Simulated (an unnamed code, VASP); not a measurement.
## MgSb: VASP beside the unnamed code

```
Mg Sb
1.0
     3.69637    0.00000    0.00000
    -1.84819    3.20115    0.00000
     0.00000    0.00000    4.33805
Mg Sb
1 1
Direct
  0.00000 0.00000 0.00000
  0.66667 0.33333 0.50000
```

The cell comes from a database or a generator and needn't be the stable form of this composition.

Alike in both runs: task single point; functional LDA; k mesh 15 × 15 × 12; occupations gaussian, width 0.15 eV; no spin polarisation.

|  | VASP | unnamed code |
| --- | --- | --- |
| version | VASP 6.6.1 | unnamed code |
| potentials or method | VASP PAW LDA potentials, release 64 (Mg, Sb) | scalar-relativistic, plane waves, PAW |
| plane-wave cutoff (eV) | 520 | 420 |
| valence electrons in the cell | 7 | 25 |

|  | VASP | unnamed code | unnamed code less VASP |
| --- | --- | --- | --- |
| gap on the k mesh at the Fermi level (eV) | none | none | - |
| pressure (GPa) | -3.3 | -3.2 | +0.10 |
| largest component of the traceless stress (GPa) | 0.83 | 0.87 | +0.040 |

A gap of «none» marks a metal or a gap that the smearing closes. The two sets of potentials don't hold the same shells in valence.

The runs have no spin-orbit coupling, so splittings on Sb are missing.
